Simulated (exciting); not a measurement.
# TiRh (Pm-3m) in exciting: reference runs

Reference runs on TiRh: the cell as given.

All numbers are computed with exciting sodium; they aren't measurements. Logs are shortened: lines on timing, memory, paths and dates and some standing lists are left out, and cuts for length are marked.

### Step 1. Starting point

Symmetry: Pm-3m, No. 221, cubic system. The conventional cell has a = 3.115 Å, b = 3.115 Å, c = 3.115 Å, α = 90.00°, β = 90.00°, γ = 90.00°. Rh (site symmetry m-3m) is surrounded by 8 Ti at 2.70 Å. Ti (site symmetry m-3m) is surrounded by 8 Rh at 2.70 Å.

The cell comes from a database or a generator and needn't be the stable form of this composition.

### Step 2. Single point, PBE

input.xml reads:

```xml
<input>
  <title>TiRh</title>
  <structure speciespath="./" tshift="false">
    <crystal scale="1">
      <basevect>5.886878602886 0.000000000000 0.000000000000</basevect>
      <basevect>0.000000000000 5.886878602886 0.000000000000</basevect>
      <basevect>0.000000000000 0.000000000000 5.886878602886</basevect>
    </crystal>
    <species speciesfile="Rh.xml" rmt="2.3">
      <atom coord="0.000000000000 0.000000000000 0.000000000000"/>
    </species>
    <species speciesfile="Ti.xml" rmt="2">
      <atom coord="0.500000000000 0.500000000000 0.500000000000"/>
    </species>
  </structure>
  <groundstate do="fromscratch" ngridk="9 9 9" rgkmax="9" gmaxvr="14" lmaxapw="10" lmaxmat="10" lmaxvr="8" xctype="GGA_PBE" stype="Fermi Dirac" swidth="0.00183747" nempty="18" ValenceRelativity="iora*" epsengy="1e-05" epspot="1e-05" maxscl="60" tforce="true" outputlevel="normal"/>
</input>
```

Potentials or basis: all-electron LAPW+lo, shipped species files, valence relativity iora*.

The run is started by

```
OMP_NUM_THREADS=1 exciting_smp
```

INFO.OUT:

```text
================================================================================
EXCITING SODIUM started
[... 10 lines left out ...]

 Lattice vectors (cartesian) :
      5.8868786029      0.0000000000      0.0000000000
      0.0000000000      5.8868786029      0.0000000000
      0.0000000000      0.0000000000      5.8868786029

 Reciprocal lattice vectors (cartesian) :
      1.0673203460      0.0000000000      0.0000000000
      0.0000000000      1.0673203460      0.0000000000
      0.0000000000      0.0000000000      1.0673203460

 Unit cell volume                           :     204.0117776681
 Brillouin zone volume                      :       1.2158622227

 Species :    1 (Rh)
     parameters loaded from                 :    Rh.xml
     name                                   :    rhodium
     nuclear charge                         :     -45.00000000
     electronic charge                      :      45.00000000
     atomic mass                            :  187585.25100000
     muffin-tin radius                      :       2.30000000
     # of radial points in muffin-tin       :     400

     atomic positions (lattice) :
       1 :   0.00000000  0.00000000  0.00000000

 Species :    2 (Ti)
     parameters loaded from                 :    Ti.xml
     name                                   :    titanium
     nuclear charge                         :     -22.00000000
     electronic charge                      :      22.00000000
     atomic mass                            :   87256.20311000
     muffin-tin radius                      :       2.00000000
     # of radial points in muffin-tin       :     350

     atomic positions (lattice) :
       1 :   0.50000000  0.50000000  0.50000000

 Total number of atoms per unit cell        :       2

 Spin treatment                             :    spin-unpolarised

 Number of Bravais lattice symmetries       :      48
 Number of crystal symmetries               :      48

 k-point grid                               :       9    9    9
 Total number of k-points                   :      35
 k-point set is reduced with crystal symmetries
[... 22 lines left out ...]

 Maximum Hamiltonian size                   :     346
 Maximum number of plane-waves              :     320
 Total number of local-orbitals             :      26

 Exchange-correlation type                  :      20
     Perdew-Burke-Ernzerhof, Phys. Rev. Lett. 77, 3865 (1996)
     Generalised gradient approximation (GGA)

 Smearing scheme                            :    Fermi-Dirac
 Smearing width                             :       0.00183747

 Using multisecant Broyden potential mixing
[... 16 lines left out ...]
+ SCF iteration number :    1                                                  +
++++++++++++++++++++++++++++++++++++++++++++++++++++++++++++++++++++++++++++++++
 Total energy                               :     -5621.95374784
 _______________________________________________________________
 Fermi energy                               :         0.45340605
 Kinetic energy                             :      5859.87078118
 Coulomb energy                             :    -11301.18945684
 Exchange energy                            :      -177.27011911
 Correlation energy                         :        -3.36495307
[... 415 lines left out ...]
 RMS change in effective potential (target) :  0.192291E-07  ( 0.100000E-04)
 Absolute change in total energy   (target) :  0.233903E-05  ( 0.100000E-04)
 Charge distance                   (target) :  0.126091E-07  ( 0.100000E-04)
 Abs. change in max-nonIBS-force   (target) :   0.00000      ( 0.500000E-04)

++++++++++++++++++++++++++++++++++++++++++++++++++++++++++++++++++++++++++++++++
| Convergency criteria checked for the last 2 iterations                       +
| Convergence targets achieved. Performing final SCF iteration                 +
++++++++++++++++++++++++++++++++++++++++++++++++++++++++++++++++++++++++++++++++
 Total energy                               :     -5639.14070106
 _______________________________________________________________
 Fermi energy                               :         0.43266659
 Kinetic energy                             :      5849.62174171
 Coulomb energy                             :    -11307.59817234
 Exchange energy                            :      -177.80032029
 Correlation energy                         :        -3.36395015

 DOS at Fermi energy (states/Ha/cell)       :       102.83729614

 Electron charges :
     core                                   :        38.00000000
     core leakage                           :         0.00000024
     valence                                :        29.00000000
     interstitial                           :         4.29469797
     charge in muffin-tin spheres :
                  atom     1    Rh          :        43.23601982
                  atom     2    Ti          :        19.46928222
     total charge in muffin-tins            :        62.70530203
     total charge                           :        67.00000000

++++++++++++++++++++++++++++++++++++++++++++++++++++++++++++++++++++++++++++++++
+ Self-consistent loop stopped                                                 +
++++++++++++++++++++++++++++++++++++++++++++++++++++++++++++++++++++++++++++++++
 STATE.OUT is written

--------------------------------------------------------------------------------
- Writing atomic positions and forces                                          -
--------------------------------------------------------------------------------

 Atomic positions (lattice) :
 atom     1  Rh  :     0.00000000    0.00000000    0.00000000
 atom     2  Ti  :     0.50000000    0.50000000    0.50000000

 Total atomic forces including IBS (cartesian) :
 atom     1  Rh  :     0.00000000    0.00000000   -0.00000000
 atom     2  Ti  :    -0.00000000    0.00000000    0.00000000

 Atomic force components including IBS (cartesian) :
 atom     1  Rh  :    -0.00000000   -0.00000000    0.00000000   HF force
                 :     0.00000000   -0.00000000    0.00000000   core correction
                 :     0.00000000    0.00000000   -0.00000000   IBS correction
 atom     2  Ti  :     0.00000000    0.00000000    0.00000000   HF force
                 :    -0.00000000    0.00000000    0.00000000   core correction
                 :    -0.00000000   -0.00000000    0.00000000   IBS correction

********************************************************************************
* Groundstate module stopped                                                   *
********************************************************************************

--------------------------------------------------------------------------------
- CAUTION! Warnings have been written in file WARNING.OUT !                    -
--------------------------------------------------------------------------------
================================================================================
| EXCITING SODIUM stopped                                                      =
================================================================================
```

Wall time 1.7 min (1 thread of Arm Neoverse V1, shared host); peak memory 0.12 GiB.

What came out:

```
Free energy                                       : -153448.8651 eV
Band gap on the k mesh                            : none (metal or under the smearing width)
All electrons inside the program's atomic spheres : Rh 43.24; Ti 19.47 (radii Rh 2.3, Ti 2.0 bohr)
```

Caveat: the log's total energy holds no entropy term; the free energy is that total less TS from the occupations.
